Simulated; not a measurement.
**CdTe with hydrogen replacing Te: Gradients around a point defect**

Defect: hydrogen replacing Te, cell charge +1, 54 atoms; a supercell of CdTe (zinc blende type, F-43m) built from a COD entry, with the ions relaxed around the defect (PBE).

Space group F-43m (No. 216); a = 19.2300 Å.

| site | Wyckoff | site symmetry | x | y | z |
| --- | --- | --- | --- | --- | --- |
| Cd1 | 16e | .3m | 0.4260 | 0.0740 | 0.4260 |
| Cd3 | 24g | 2.mm | 0.7500 | 0.0832 | 0.7500 |
| Cd5 | 48h | ..m | 0.7501 | 0.9165 | 0.5835 |
| Cd14 | 4d | -43m | 0.7500 | 0.7500 | 0.7500 |
| Cd18 | 16e | .3m | 0.0828 | 0.5828 | 0.9172 |
| H | 4a | -43m | 0.5000 | 0.0000 | 0.5000 |
| Te29 | 48h | ..m | 0.6635 | 0.0008 | 0.6635 |
| Te32 | 16e | .3m | 0.8332 | 0.8332 | 0.6668 |
| Te36 | 16e | .3m | 0.1663 | 0.6663 | 0.8337 |
| Te42 | 24f | 2.mm | 0.0000 | 0.6669 | 0.0000 |

One atom of each set is listed; the run and its k-mesh use a cell of 54 atoms with edges of 13.60, 13.60, 13.60 Å.

Level of theory: DFT, PBE, plane waves and PAW, scalar-relativistic, 420 eV cutoff, Γ-centred 2×2×2 k-points, Fermi–Dirac smearing 0.01 eV, cell charge +1.

V_zz is the principal component of the electric field gradient with the largest magnitude, η = (V_xx − V_yy)/V_zz and C_Q = eQV_zz/h.

Moments used: Q(2H) = 2.858 mb. A dash for C_Q marks nuclei without such a moment.

Task: What gradients do the nuclei at and around the defect feel?

Result: The run is not spin-polarised.

```json
{"site": "H", "atoms alike": "1", "distance (Å)": "0.00", "V_zz (10²¹ V/m²)": "0.00", "η": "–", "C_Q (MHz)": "0"}
{"site": "Cd1", "atoms alike": "4", "distance (Å)": "2.46", "V_zz (10²¹ V/m²)": "10.70", "η": "0.00", "C_Q (MHz)": "–"}
{"site": "Te29", "atoms alike": "12", "distance (Å)": "4.45", "V_zz (10²¹ V/m²)": "13.94", "η": "0.12", "C_Q (MHz)": "–"}
{"site": "Cd5", "atoms alike": "12", "distance (Å)": "5.32", "V_zz (10²¹ V/m²)": "0.94", "η": "0.18", "C_Q (MHz)": "–"}
{"site": "Te42", "atoms alike": "6", "distance (Å)": "6.41", "V_zz (10²¹ V/m²)": "-0.63", "η": "0.90", "C_Q (MHz)": "–"}
{"site": "Cd3", "atoms alike": "6", "distance (Å)": "6.98", "V_zz (10²¹ V/m²)": "-2.67", "η": "0.01", "C_Q (MHz)": "–"}
{"site": "Te32", "atoms alike": "4", "distance (Å)": "7.85", "V_zz (10²¹ V/m²)": "-1.79", "η": "0.00", "C_Q (MHz)": "–"}
{"site": "Te36", "atoms alike": "4", "distance (Å)": "7.85", "V_zz (10²¹ V/m²)": "-2.99", "η": "0.00", "C_Q (MHz)": "–"}
{"site": "Cd14", "atoms alike": "1", "distance (Å)": "8.33", "V_zz (10²¹ V/m²)": "0.00", "η": "–", "C_Q (MHz)": "–"}
{"site": "Cd18", "atoms alike": "4", "distance (Å)": "8.33", "V_zz (10²¹ V/m²)": "0.59", "η": "0.00", "C_Q (MHz)": "–"}
```

In the pure host every site is cubic and has no gradient, so all of these come from the defect and its images.

The impurity has 4 Cd at 2.46 Å.

The defect repeats with the cell of 54 atoms, so it feels its images. Cd3, Te32, Te36, Cd14 and Cd18 lie about as near to a second image as to the first, so V_zz and η there (zeros too) aren't those beside a lone defect. The relaxation keeps the site symmetry -43m of the start, so the impurity can't leave its site; a start off the site could end lower. A uniform background compensates the cell's charge. Without spin–orbit coupling the gradients at and beside Te can be off by some per cent, at some sites by more. With a gap of 0.9 eV on this mesh, small gradients can still move by 0.1 × 10²¹ V/m² or more as the k-mesh gets denser. Where η is near 1 the sign of V_zz means little.

Time and hardware: a run of the calculation behind this (54 atoms in its input) took 7 min (wall time) on 4 threads of Arm Neoverse V1, with a peak memory of 6.1 GiB. The command was `dft run input.yaml --threads 4 --pin off --max-ram 10240MiB --backend cpu --events-out ev --progress --plain --runs-dir out`. The machine was shared with other jobs. The program was a development build.
